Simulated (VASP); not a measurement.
# S (R-3) in VASP: notebook, part 2 of 2

VASP 6.6.1. The steps go on from the part before.

## Step 4: Molecular dynamics, PBEsol+D4

Input file INCAR:

```
  PREC = Normal
  ENCUT = 420
  EDIFF = 1E-5
  ISMEAR = 0
  SIGMA = 0.05
  LREAL = Auto
  LASPH = T
  NELM = 60
  ALGO = Fast
  ISIF = 2
  LWAVE = F
  LCHARG = F
  GGA = PS
  IVDW = 13
  IBRION = 0
  NSW = 30
  POTIM = 3
  TEBEG = 1500
  TEEND = 1500
  ISYM = 0
  NELMIN = 4
  RANDOM_SEED = 438071 0 0
  MDALGO = 2
  SMASS = 1
```

Input file KPOINTS:

```
regular mesh
0
Gamma
  2 2 3
```

Input file POSCAR:

```
S
1.0
   10.8180000000      6.2457752120      2.8533333334
  -10.8180000000      6.2457752120      2.8533333334
    0.0000000000     -6.2457752121      1.4266666667
S
24
Direct
    0.4258500000      0.0413500000      0.7491000000
    0.4258500000      0.5413500000      0.7491000000
    0.9258500000      0.0413500000      0.7491000000
    0.9258500000      0.5413500000      0.7491000000
    0.0413500000      0.3745500000      0.8517000000
    0.0413500000      0.8745500000      0.8517000000
    0.5413500000      0.3745500000      0.8517000000
    0.5413500000      0.8745500000      0.8517000000
    0.3745500000      0.4258500000      0.0827000000
    0.3745500000      0.9258500000      0.0827000000
    0.8745500000      0.4258500000      0.0827000000
    0.8745500000      0.9258500000      0.0827000000
    0.0741500000      0.4586500000      0.2509000000
    0.0741500000      0.9586500000      0.2509000000
    0.5741500000      0.4586500000      0.2509000000
    0.5741500000      0.9586500000      0.2509000000
    0.4586500000      0.1254500000      0.1483000000
    0.4586500000      0.6254500000      0.1483000000
    0.9586500000      0.1254500000      0.1483000000
    0.9586500000      0.6254500000      0.1483000000
    0.1254500000      0.0741500000      0.9173000000
    0.1254500000      0.5741500000      0.9173000000
    0.6254500000      0.0741500000      0.9173000000
    0.6254500000      0.5741500000      0.9173000000
```

Potentials or basis: VASP PAW PBE potentials, release 54 (S).

Started as:

```bash
$ cat potpaw_PBE.54/S/POTCAR > POTCAR
$ mpirun -np 1 vasp_std > vasp.out
```

OUTCAR:

```text
PREC = Normal
   ENCUT = 420
   EDIFF = 1E-5
   ISMEAR = 0
   LREAL = Auto
   LASPH = T
   NELM = 60
   ISIF = 2
   GGA = PS
   IVDW = 13
   IBRION = 0
   NSW = 30
   POTIM = 3
   TEBEG = 1500
   ISYM = 0
   NELMIN = 4

 ion  position               nearest neighbor table
   1  0.426  0.041  0.749-  23 2.06  17 2.06
   2  0.426  0.541  0.749-  24 2.06  18 2.06
   3  0.926  0.041  0.749-  21 2.06  19 2.06
   4  0.926  0.541  0.749-  22 2.06  20 2.06
   5  0.041  0.375  0.852-  22 2.06  13 2.06
   6  0.041  0.875  0.852-  21 2.06  14 2.06
[... 16 lines left out ...]
  23  0.625  0.074  0.917-   8 2.06   1 2.06
  24  0.625  0.574  0.917-   7 2.06   2 2.06

IMPORTANT INFORMATION: All symmetrisations will be switched off!
NOSYMM: (Re-)initialisation of all symmetry stuff for point group C_1.

----------------------------------------------------------------------------------------

                                     Primitive cell

[... 529 lines left out ...]

 number of electron     143.9999993 magnetization

 Free energy of the ion-electron system (eV)
  ---------------------------------------------------
  ext. energy  EPLUGINS =         0.00000000
  ---------------------------------------------------
  free energy    TOTEN  =      -100.78733107 eV

  energy without entropy =     -100.78733107  energy(sigma->0) =     -100.78733107

 E-fermi :   3.5532     XC(G=0):  -8.6958

 val. band max:        3.2949742646   @ k =   0.5000   0.5000   0.0000
 cond. band min:       3.8690140260   @ k =   0.0000   0.0000   0.3333
 fundamental gap:      0.5740397614
 Fermi energy:         3.5532042788

 k-point     1 :       0.0000    0.0000    0.0000
  band No.  band energies     occupation
      1     -14.6369      2.00000
      2     -14.2293      2.00000
      3     -14.1155      2.00000
      4     -13.4961      2.00000
      5     -13.2104      2.00000
      6     -12.9825      2.00000
[... 685 lines left out ...]
     83       5.9024      0.00000
     84       6.0534      0.00000
 [bands above 84 left out]

------------------------ aborting loop because EDIFF is reached ----------------------------------------

  DFT-D4 for vdW energy calculation

  Edisp (eV):   -3.69358
[... 53 lines left out ...]
  ENERGY OF THE ELECTRON-ION-THERMOSTAT SYSTEM (eV)
  ---------------------------------------------------
% ion-electron   TOTEN  =      -104.480913  see above
  kinetic energy EKIN   =         4.946340
  kin. lattice  EKIN_LAT=         0.000000  (temperature 1663.75 K)
  nose potential ES     =        -5.010524
  nose kinetic   EPS    =         1.035582
  ---------------------------------------------------
  total energy   ETOTAL =      -103.509516 eV
```

Run time: 32 min. Hardware: 1 thread of Intel Xeon 6975P-C (Granite Rapids), shared host; peak memory 0.72 GiB.

What came out:

- Dispersion energy per atom: -0.154 eV

The path:
| step | potential energy change (eV) | largest force (eV/Å) | pressure (GPa) | volume (Å³) | temperature (K) |
| --- | --- | --- | --- | --- | --- |
| 1 | 0.0000 | 0.2158 | -0.65 | 578.37 | 1498 |
| 2 | 0.1320 | 0.8394 | -0.35 | 578.37 | 1455 |
| 3 | 0.4714 | 1.6304 | 0.12 | 578.37 | 1343 |
| 4 | 0.9476 | 2.4130 | 0.55 | 578.37 | 1186 |
| 5 | 1.4380 | 3.0216 | 0.91 | 578.37 | 1028 |
| 6 | 1.8040 | 3.3030 | 0.99 | 578.37 | 912 |
| 7 | 1.9643 | 3.1861 | 0.70 | 578.37 | 867 |
| 8 | 1.9436 | 2.6591 | 0.11 | 578.37 | 883 |
| 9 | 1.8435 | 2.0574 | -0.70 | 578.37 | 931 |
| 10 | 1.7699 | 1.5348 | -1.56 | 578.37 | 974 |
| 11 | 1.7829 | 1.5500 | -2.35 | 578.37 | 994 |
| 12 | 1.8875 | 1.7815 | -3.01 | 578.37 | 987 |
| 13 | 2.0547 | 2.0858 | -3.47 | 578.37 | 962 |
| 14 | 2.2455 | 2.3100 | -3.72 | 578.37 | 930 |
| 15 | 2.4270 | 2.4339 | -3.77 | 578.37 | 904 |
| 16 | 2.5758 | 2.4654 | -3.62 | 578.37 | 891 |
| 17 | 2.6839 | 2.4190 | -3.31 | 578.37 | 895 |
| 18 | 2.7502 | 2.2850 | -2.83 | 578.37 | 917 |
| 19 | 2.7792 | 2.2105 | -2.25 | 578.37 | 957 |
| 20 | 2.7767 | 2.4446 | -1.58 | 578.37 | 1012 |
| 21 | 2.7509 | 2.6666 | -0.90 | 578.37 | 1082 |
| 22 | 2.7221 | 2.6808 | -0.21 | 578.37 | 1161 |
| 23 | 2.7181 | 2.4281 | 0.39 | 578.37 | 1238 |
| 24 | 2.7664 | 2.8646 | 0.93 | 578.37 | 1305 |
| 25 | 2.8691 | 4.0066 | 1.35 | 578.37 | 1360 |
| 26 | 2.9903 | 4.6765 | 1.59 | 578.37 | 1414 |
| 27 | 3.0914 | 4.5906 | 1.63 | 578.37 | 1478 |
| 28 | 3.1765 | 3.7729 | 1.50 | 578.37 | 1550 |
| 29 | 3.2971 | 2.8643 | 1.22 | 578.37 | 1616 |
| 30 | 3.4850 | 2.7039 | 0.88 | 578.37 | 1664 |

Caveat: the k mesh is coarse (spacing up to 0.54 Å⁻¹), so the values aren't converged; the PAW data sets were made with another functional, which shifts forces and pressure a little.

## Step 5: Single point, PBEsol

Input file INCAR:

```
PREC = Accurate
ENCUT = 500
EDIFF = 1E-6
ISMEAR = 0
SIGMA = 0.02
LREAL = False
LASPH = True
NELM = 60
ALGO = Fast
ISIF = 2
LWAVE = False
LCHARG = False
GGA = PS
NBANDS = 27
```

Input file KPOINTS:

```
regular mesh
0
Gamma
  7 7 7
```

Input file POSCAR:

```
S
6.4066
    0.844285580495      0.487448507164      0.222687020682
   -0.844285580495      0.487448507164      0.222687020682
    0.000000000000     -0.974897014345      0.222687020682
S
6
Direct
    0.8517000000      0.0827000000      0.7491000000
    0.0827000000      0.7491000000      0.8517000000
    0.7491000000      0.8517000000      0.0827000000
    0.1483000000      0.9173000000      0.2509000000
    0.9173000000      0.2509000000      0.1483000000
    0.2509000000      0.1483000000      0.9173000000
```

Potentials or basis: VASP PAW PBE potentials, release 64 (S).

Started as:

```bash
$ cat potpaw_PBE.64/S/POTCAR > POTCAR
$ mpirun -np 1 vasp_std > vasp.out
```

It took 5.7 min on 1 thread of AMD EPYC 7R43 (Zen 3), shared host; peak memory 0.34 GiB.

It converged, with:

- Free energy: -26.0674 eV
- Pressure: 0.3 GPa
- Largest force: 0.214 eV/Å
- Band gap on the k mesh: 2.10 eV, indirect (least direct gap 2.18 eV)

Forces in eV/Å, atoms in the order of the input:
```
S   -0.135  0.165 -0.011
S    0.210  0.035 -0.011
S   -0.075 -0.200 -0.011
S    0.135 -0.165  0.011
S   -0.210 -0.035  0.011
S    0.075  0.200  0.011
```

Stress tensor (GPa, compression positive):
```
 0.49  0.00  0.00
 0.00  0.49  0.00
 0.00  0.00 -0.03
```

Levels at points of the mesh, in eV from the valence-band top:
| k point | band 15 | band 16 | band 17 | band 18 | band 19 | band 20 | band 21 | band 22 |
| --- | --- | --- | --- | --- | --- | --- | --- | --- |
| (0.00, 0.00, 0.00) | -0.88 | -0.88 | -0.83 | -0.83 | 2.39 | 2.39 | 3.36 | 3.36 |

Caveat: the PAW data sets were made with another functional, which shifts forces and pressure a little; an odd mesh through Γ misses points on the zone boundary, where band edges often lie.

## Step 6: Single point, PBEsol

Input file run.py:

```python
from ase.calculators.vasp import Vasp
from ase.dft.bandgap import bandgap
from ase.io import read

atoms = read('S.cif', primitive_cell=True, subtrans_included=False)
calc = Vasp(
    directory='calc',
    xc='pbesol',
    pp='PBE',
    setups='minimal',
    prec='Accurate',
    encut=500,
    ediff=1e-06,
    ismear=0,
    sigma=0.02,
    lreal=False,
    lasph=True,
    nelm=80,
    algo='Fast',
    isif=2,
    lwave=False,
    lcharg=True,
    lelf=True,
    lvhar=True,
    kpts=[7, 7, 7],
    gamma=True,
    nbands=27,
)
atoms.calc = calc

print('energy (eV):', atoms.get_potential_energy())
print('free energy (eV):', atoms.get_potential_energy(force_consistent=True))
print('forces (eV/A):')
print(atoms.get_forces())
print('stress (eV/A^3, Voigt):', atoms.get_stress())
print('Fermi level (eV):', calc.get_fermi_level())
gap, top, bottom = bandgap(calc)
print('band gap (eV):', gap, 'from (spin, k, band)', top, 'to', bottom)
```

Input file S.cif:

```cif
data_S
_cell_length_a 10.81800000
_cell_length_b 10.81800000
_cell_length_c 4.28000000
_cell_angle_alpha 90.00000000
_cell_angle_beta 90.00000000
_cell_angle_gamma 120.00000000
_space_group_name_H-M_alt 'R-3'
_space_group_name_Hall '-R 3'
_space_group_IT_number 148
loop_
_space_group_symop_operation_xyz
'x,y,z'
'-x,-y,-z'
'-y,x-y,z'
'y,-x+y,-z'
'-x+y,-x,z'
'x-y,x,-z'
'x+2/3,y+1/3,z+1/3'
'-x+2/3,-y+1/3,-z+1/3'
'-y+2/3,x-y+1/3,z+1/3'
'y+2/3,-x+y+1/3,-z+1/3'
'-x+y+2/3,-x+1/3,z+1/3'
'x-y+2/3,x+1/3,-z+1/3'
'x+1/3,y+2/3,z+2/3'
'-x+1/3,-y+2/3,-z+2/3'
'-y+1/3,x-y+2/3,z+2/3'
'y+1/3,-x+y+2/3,-z+2/3'
'-x+y+1/3,-x+2/3,z+2/3'
'x-y+1/3,x+2/3,-z+2/3'
loop_
_atom_site_label
_atom_site_type_symbol
_atom_site_symmetry_multiplicity
_atom_site_Wyckoff_symbol
_atom_site_fract_x
_atom_site_fract_y
_atom_site_fract_z
_atom_site_occupancy
S1 S 18 f 0.6238666667 0.4787333333 0.2278333333 1
```

Potentials or basis: VASP PAW PBE potentials, release 64 (S).

Started as:

```bash
$ python run.py
```

The log of the run:

```text
energy (eV): -26.06735789
free energy (eV): -26.06735789
forces (eV/A):
[[ 0.21036324  0.03496667 -0.01101992]
 [ 0.0748996   0.19966325  0.01101992]
 [ 0.13546365 -0.16469658  0.01101992]
 [-0.13546365  0.16469658 -0.01101992]
 [-0.0748996  -0.19966325 -0.01101992]
 [-0.21036324 -0.03496667  0.01101992]]
stress (eV/A^3, Voigt): [-3.05263827e-03 -3.05263827e-03  1.65471220e-04 -0.00000000e+00
 -0.00000000e+00  2.55901874e-10]
Fermi level (eV): 2.7128671
band gap (eV): 2.0987999999999998 from (spin, k, band) (0, np.int64(59), np.int64(17)) to (0, np.int64(33), np.int64(18))
```

OUTCAR:

```text
ENCUT = 500.000000
   EDIFF = 1.00e-06
   GGA = PS
   PREC = Accurate
   ISIF = 2
   ISMEAR = 0
   NELM = 80
   LASPH = .TRUE.
   LREAL = .FALSE.

 ion  position               nearest neighbor table
   1  0.083  0.749  0.852-   2 2.06   3 2.06
   2  0.251  0.148  0.917-   1 2.06   4 2.06
   3  0.148  0.917  0.251-   1 2.06   5 2.06
   4  0.852  0.083  0.749-   2 2.06   6 2.06
   5  0.749  0.852  0.083-   3 2.06   6 2.06
   6  0.917  0.251  0.148-   4 2.06   5 2.06

  LATTYP: Found a trigonal (rhomboedric) cell.
 ALAT       =     6.4066438779
 COS(alpha) =    -0.4256167551

  Lattice vectors:

 A1 = (   5.4090000000,   3.1228876060,   1.4266666667)
 A2 = (  -5.4090000000,   3.1228876060,   1.4266666667)
 A3 = (  -0.0000000000,  -6.2457752121,   1.4266666667)

Analysis of symmetry for initial positions (statically):
=====================================================================
 Subroutine PRICEL returns:
 Original cell was already a primitive cell.

 Routine SETGRP: Setting up the symmetry group for a
[... 179 lines left out ...]

 val. band max:        2.5823836588   @ k =  -0.4286   0.4286   0.4286
 cond. band min:       4.6811526370   @ k =  -0.2857   0.2857   0.1429
 fundamental gap:      2.0987689782
 Fermi energy:         2.7128670968

 k-point     1 :       0.0000    0.0000    0.0000
  band No.  band energies     occupation
      1     -14.2490      2.00000
      2     -12.2683      2.00000
      3     -12.2683      2.00000
      4      -8.9973      2.00000
      5      -8.9973      2.00000
      6      -6.0808      2.00000
[... 709 lines left out ...]
     26       9.9099      0.00000
     27      10.4564      0.00000

 [... further k-points ...]

------------------------ aborting loop because EDIFF is reached ----------------------------------------

  FORCE on cell =-STRESS in cart. coord.  units (eV):
  Direction    XX          YY          ZZ          XY          YZ          ZX
  --------------------------------------------------------------------------------------
  -------------------------------------------------------------------------------------
  Total        0.4413898      0.4413898     -0.0239260      0.0000000      0.0000000      0.0000000
  in kB        4.8908657      4.8908657     -0.2651141      0.0000004      0.0000000      0.0000000
  external PRESSURE =       3.1722057 kB  Pullay stress =       0.0000000 kB

 VOLUME and BASIS-vectors are now :
 -----------------------------------------------------------------------------
  energy-cutoff  :      500.00
  volume of cell :      144.59
      direct lattice vectors                 reciprocal lattice vectors
     5.409000000  3.122887606  1.426666667     0.092438528  0.053369409  0.233644860
    -5.409000000  3.122887606  1.426666667    -0.092438528  0.053369409  0.233644860
    -0.000000000 -6.245775212  1.426666667     0.000000000 -0.106738818  0.233644860

 POSITION                                       TOTAL-FORCE (eV/Angst)
 -----------------------------------------------------------------------------------
     -3.60456     -2.72191      2.40179         0.210363      0.034967     -0.011020
      0.55496     -4.48259      1.87821         0.074900      0.199663      0.011020
     -4.15952      1.76068      1.87821         0.135464     -0.164697      0.011020
      4.15952     -1.76068      2.40179        -0.135464      0.164697     -0.011020
     -0.55496      4.48259      2.40179        -0.074900     -0.199663     -0.011020
      3.60456      2.72191      1.87821        -0.210363     -0.034967      0.011020
 -----------------------------------------------------------------------------------
    total drift:                                0.000000      0.000000     -0.000000

  FREE ENERGIE OF THE ION-ELECTRON SYSTEM (eV)
  ---------------------------------------------------
  free  energy   TOTEN  =       -26.0673578912 eV

  energy  without entropy=      -26.0673578912  energy(sigma->0) =      -26.06735789
```

INCAR:

```text
ENCUT = 500.000000
SIGMA = 0.020000
EDIFF = 1.00e-06
ALGO = Fast
GGA = PS
PREC = Accurate
ISIF = 2
ISMEAR = 0
NBANDS = 27
NELM = 80
LASPH = .TRUE.
LCHARG = .TRUE.
LELF = .TRUE.
LVHAR = .TRUE.
LWAVE = .FALSE.
LREAL = .FALSE.
```

Run time: 6.5 min. Hardware: 1 thread of AMD EPYC 7R43 (Zen 3), shared host; peak memory 0.35 GiB.

Results:

| Quantity | Value |
| --- | --- |
| Free energy | -26.0674 eV |
| Pressure | 0.3 GPa |
| Largest force | 0.214 eV/Å |
| Band gap on the k mesh | 2.10 eV, indirect (least direct gap 2.18 eV) |

Forces in eV/Å, atoms in the order of the input:
```
S    0.210  0.035 -0.011
S    0.075  0.200  0.011
S    0.135 -0.165  0.011
S   -0.135  0.165 -0.011
S   -0.075 -0.200 -0.011
S   -0.210 -0.035  0.011
```

Stress tensor (GPa, compression positive):
```
 0.49  0.00  0.00
 0.00  0.49  0.00
 0.00  0.00 -0.03
```

Levels at points of the mesh, in eV from the valence-band top:
| k point | band 16 | band 17 | band 18 | band 19 | band 20 | band 21 |
| --- | --- | --- | --- | --- | --- | --- |
| (0.00, 0.00, 0.00) | -0.88 | -0.83 | -0.83 | 2.39 | 2.39 | 3.36 |

Caveat: the PAW data sets were made with another functional, which shifts forces and pressure a little; an odd mesh through Γ misses points on the zone boundary, where band edges often lie.

## Step 7: Overview

```csv
task,level,potentials or basis,k mesh,cutoff (eV),smearing,supercell matrix,temperature,mesh quality,gap on the mesh (eV),pressure (GPa),largest force (eV/Å)
single point,PBEsol+D3(BJ),"VASP PAW PBE potentials, release 64 (S_GW)",7 × 7 × 7,550,gaussian 0.05 eV,-,-,not flagged,2.05,-0.6,0.33
molecular dynamics,PBEsol+D4,"VASP PAW PBE potentials, release 54 (S)",2 × 2 × 3,420,gaussian 0.05 eV,"[2, 0, 0, 0, 2, 0, 0, 0, 1]",1500,coarse,-,-,-
single point,PBEsol,"VASP PAW PBE potentials, release 64 (S)",7 × 7 × 7,500,gaussian 0.02 eV,-,-,not flagged,2.10,0.3,0.21
```

Alike in all rows: no spin polarisation; cell as given.

Caveats: some runs use coarse meshes; the PAW data sets were made with another functional, which shifts forces and pressure a little; an odd mesh through Γ misses points on the zone boundary, where band edges often lie (some runs).

Absolute energies hang on the potentials; compare differences alone.
